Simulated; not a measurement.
**Co: levels along high-symmetry lines**

```xyz
1
Lattice="0.0000 1.7957 1.7957 1.7957 0.0000 1.7957 1.7957 1.7957 0.0000" Properties=species:S:1:pos:R:3 pbc="T T T"
Co    0.0000    0.0000    0.0000
```

Conventional cell: a = 3.591 Å, b = 3.591 Å, c = 3.591 Å, α = 90.00°, β = 90.00°, γ = 90.00°. Around Co (atom 1) lie 12 Co at 2.54 Å.

The geometry is COD entry 9012936, unchecked; take it as a test cell. It was measured hot, at 1300 K.

Theory: DFT, r2SCAN, all-electron LAPW, scalar-relativistic.

Settings: a Γ-centred 16×16×16 k mesh, Fermi–Dirac smearing of 0.08 eV, basis error target 1 meV/atom, spin-polarised from start moments Co 2 μB, ending with a cell moment of 1.86 μB.

Points in fractions of the reciprocal vectors of this cell: Γ (0, 0, 0), X (0.5, 0, 0.5), U (0.625, 0.25, 0.625), K (0.375, 0.375, 0.75), L (0.5, 0.5, 0.5), W (0.5, 0.25, 0.75). The path joins them by straight lines in the order Γ–X–U–K–Γ–L–W–X; legs that retrace an earlier one aren't tabulated. Energies are in eV from the Fermi level.

List the spin-up levels at U between -20 and 10 eV.

-5.36, -4.66, -2.96, -2.76, -1.61, 5.27, 6.76, 9.41.

List the spin-down levels at K between -20 and 10 eV.

-3.29, -2.88, -1.47, 0.62, 1.23, 5.85, 7.56.

List the spin-up levels at K between -20 and 10 eV.

-5.36, -4.66, -2.96, -2.76, -1.61, 5.27, 6.76, 9.41.

What is the band gap?

none: bands cross the Fermi level, a metal.

Timing: the run behind this took 55 s on one thread (processor not recorded). The program was a development build.
